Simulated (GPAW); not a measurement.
Crystal: TiZn3.

```xyz
4
Lattice="3.8808 0.0000 0.0000 0.0000 3.8808 0.0000 0.0000 0.0000 3.8808" Properties=species:S:1:pos:R:3 pbc="T T T"
Zn    1.9404    0.0000    1.9404
Zn    1.9404    1.9404    0.0000
Zn    0.0000    1.9404    1.9404
Ti    0.0000    0.0000    0.0000
```

The cell comes from a database or a generator and needn't be the stable form of this composition.

Base run:

```yaml
Program: GPAW 26.7.0
Functional: PBE
Potentials_or_basis: GPAW PAW data sets (gpaw-data 1.2.1)
Cutoff: 600 eV
Basis: pw
k_mesh: 5 × 5 × 5
Occupations: fermi-dirac, width 0.05 eV
Spin: no spin polarisation
Hubbard_terms: Ti d U = 5 eV
```

Its results: band gap on the k mesh none (metal or under the smearing width); pressure 4.9 GPa.

Task: The run is repeated on the same cell with these changes: hubbard terms from Ti d U = 5 eV to none. What comes out?

Result: Band gap on the k mesh none (metal or under the smearing width); pressure 3.1 GPa.

Caveats: U without spin polarisation on a metal has little footing (some runs); the U is typed as a test and isn't derived for this compound (some runs).

Wall-clock times with 4 atoms in the input: PBE single point, 24 s; PBE+U single point, 26 s. They ran on one thread of Arm Neoverse V1. Each time covers all that its run computed. The hosts were shared, so the times are rough.
